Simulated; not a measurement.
Cell and atoms are relaxed with the symmetry kept. Start:

```
CELL_PARAMETERS angstrom
2.38436 1.37661 4.88733
-2.38436 1.37661 4.88733
0.00000 -2.75323 4.88733
ATOMIC_POSITIONS crystal
Li 0.00000 0.00000 0.00000
Li 0.40438 0.40438 0.40438
Li 0.59562 0.59562 0.59562
In 0.79156 0.79156 0.79156
In 0.20844 0.20844 0.20844
```

All numbers below come from an electronic-structure code, DFT PBEsol, scalar-relativistic, plane waves, PAW.

Cutoff 420 eV; k points 9×9×9 on the computed 5-atom cell (Γ-centred); Gaussian smearing, width 0.10 eV; no spin polarisation.

**Question.** What does it relax to?

**Answer.** The volume drops by 0.83 Å³/atom to 18.42 Å³/atom, and the energy falls by 4.4 meV/atom. Final structure:
```
Li In
1.0
     2.34795    1.35559    4.82275
    -2.34795    1.35559    4.82275
     0.00000   -2.71118    4.82275
Li In
3 2
Direct
  0.00000 0.00000 0.00000
  0.40429 0.40429 0.40429
  0.59571 0.59571 0.59571
  0.79273 0.79273 0.79273
  0.20727 0.20727 0.20727
```

Cost: 1 run of about 1.5 core-minutes, on Intel Xeon Platinum 8175M (Skylake/Cascade Lake) (shared hosts).